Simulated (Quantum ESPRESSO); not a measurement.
Crystal: ZrPbO3.

```xyz
5
Lattice="4.2089 0.0000 0.0000 0.0000 4.2089 0.0000 0.0000 0.0000 4.2089" Properties=species:S:1:pos:R:3 pbc="T T T"
Pb    2.1045    2.1045    2.1045
Zr    0.0000    0.0000    0.0000
O     0.0000    2.1045    0.0000
O     0.0000    0.0000    2.1045
O     2.1045    0.0000    0.0000
```

The cell is a database's computed one.

Base run:

| Quantity | Value |
| --- | --- |
| Program | Quantum ESPRESSO 7.5 |
| Functional | LDA |
| Potentials or basis | GBRV 1.5 LDA |
| Cutoff | 612 eV |
| Density cutoff | 4898 eV |
| k mesh | 6 × 6 × 6 |
| Occupations | fermi-dirac, width 0.05 eV |
| Spin | no spin polarisation |

Its results: band gap on the k mesh 2.17 eV, indirect (least direct gap 2.33 eV); pressure -11.2 GPa.

The run is repeated on the same cell with these changes: functional from LDA to PBEsol; potentials or basis from GBRV 1.5 LDA to GBRV 1.5 PBEsol. What comes out?

Band gap on the k mesh 2.20 eV, indirect (least direct gap 2.35 eV); pressure -7.5 GPa.

Caveats: some levels on the path didn't converge; spin-orbit coupling is left out, which as a rule narrows the gap of such compounds by several tenths of an eV.

Wall time of the runs with 5 atoms in the input: LDA band structure, 2.3 min; PBEsol band structure, 2.6 min. They ran on 2 MPI ranks of Intel Xeon Platinum 8259CL (Skylake/Cascade Lake). This isn't a like-for-like benchmark. The hosts were shared with other jobs.
